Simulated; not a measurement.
Runs of the program on CsI. The structure is cubic, space group Pm-3m (No. 221). Conventional cell: a = 4.567 Å, b = 4.567 Å, c = 4.567 Å, α = 90.00°, β = 90.00°, γ = 90.00°. Cs (site symmetry m-3m) is surrounded by 8 I at 3.95 Å. I (site symmetry m-3m) is surrounded by 8 Cs at 3.95 Å.

| task | level | potentials or basis | spin | cell | k mesh | cutoff (eV) | smearing | gap on the mesh (eV) | pressure (GPa) | relaxed volume (Å³/atom) |
| --- | --- | --- | --- | --- | --- | --- | --- | --- | --- | --- |
| phonons | PBEsol | all-electron LAPW, scalar-relativistic | off | as given | 5 × 5 × 5 | 97 | fermi-dirac 0.05 eV | (c) | - | - |
| band structure | PBEsol | all-electron LAPW, relativistic spinors | SOC, no magnetisation | as given | 5 × 5 × 5 | 91 | fermi-dirac 0.05 eV | 3.47 | (a) | - |
| relaxation of cell and atoms | BLYP+D4 | all-electron LAPW, scalar-relativistic | off | relaxed | 6 × 6 × 6 | - | fermi-dirac 0.05 eV | 3.78 | 0.0 | 50.16 |
| single point | PBE | all-electron LAPW, scalar-relativistic | off | as given | 6 × 6 × 6 | 90 | gaussian 0.02 eV | 3.89 | 0.8 | - |
| single point | PBE | all-electron LAPW, scalar-relativistic | off | as given | 6 × 6 × 6 | 90 | gaussian 0.012 eV | 3.89 | 0.8 | - |
| relaxation of cell and atoms | PBE+D4 | all-electron LAPW, scalar-relativistic | off | relaxed | 6 × 6 × 6 | - | fermi-dirac 0.05 eV | 3.88 | 0.0 | (b) |
| single point | RPBE | all-electron LAPW, scalar-relativistic | off | as given | 6 × 6 × 6 | 90 | gaussian 0.05 eV | 4.17 | 2.0 | - |
| single point | PBE | all-electron LAPW, scalar-relativistic | off | as given | 6 × 6 × 6 | 90 | gaussian 0.011 eV | 3.89 | 0.8 | - |

Alike in all rows: basis error allowed 0.001 eV/atom.

Q: Estimate the missing entries.

A: (a) -0.4; (b) 47.72; (c) 3.76.

Caveats: spin-orbit coupling is left out, which moves the levels of the heavy elements (some runs); an odd mesh through Γ misses points on the zone boundary, where band edges often lie (some runs).

A k mesh can miss the band edges, and rows without SOC leave out spin-orbit coupling on Cs, I.

Wall-clock times: PBEsol phonon run, 4.7 s; BLYP+D4 cell relaxation (2 atoms), 4.9 s; PBE single point (3 runs, 2 atoms), 3.9 to 4.9 s each; RPBE single point (2 atoms), 5.1 s; PBE+D4 cell relaxation (2 atoms), 6.8 s; PBEsol band structure with spin-orbit coupling (2 atoms), 55 s. They ran on one thread of various AMD EPYC and Arm Neoverse processors. Launch command: `dft run input.yaml --threads 1 --pin off --max-ram 3072MiB --backend cpu --events-out ev --progress --plain --runs-dir out`. The times give a sense of scale, and aren't a controlled comparison. The hosts were shared, and the program was a development build.
